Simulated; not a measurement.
**TiNi: the effect of functional**

The system is TiNi.

```
Ni Ti
1.0
     2.77180    0.00000    0.00000
     0.00000    2.77180    0.00000
     0.00000    0.00000    3.62854
Ni Ti
1 1
Cartesian
  0.0000 0.0000 0.0000
  1.3859 1.3859 1.8143
```

The cell comes from a database or a generator and needn't be the stable form of this composition.

The cell isn't the ideal one: volume scaled by 1.04.

Alike in all runs:

- Program: an electronic-structure code
- Task: single point
- Potentials or basis: all-electron LAPW, scalar-relativistic
- Cutoff: 261 eV (chosen from the basis error)
- Basis error allowed: 0.001 eV/atom
- k mesh: 10 × 10 × 8
- Occupations: fermi-dirac, width 0.05 eV
- Spin: collinear spin, ferromagnetic start
- Starting moments: [1.0, 1.0] μB

Task: One run gave: pressure -16.7 GPa; moment 0.00 μB. Which functional did it use?
A. PBEsol
B. r2SCAN
C. LDA

Result: C.

| functional | pressure (GPa) | moment (μB) |
| --- | --- | --- |
| LDA | -16.7 | 0.00 |
| PBEsol | -11.5 | 0.00 |
| r2SCAN | -8.1 | 0.65 |

Caveats: the starting moments weren't kept (some runs).

Runs at the PBE level aren't shown here.

Wall-clock times with 2 atoms in the input: LDA single point, 25 s; PBEsol single point, 30 s; r2SCAN single point, 45 s. They ran on 2 threads of Arm Neoverse V2. The times give a sense of scale, and aren't a controlled comparison. The hosts were shared with other jobs. The program was a development build.
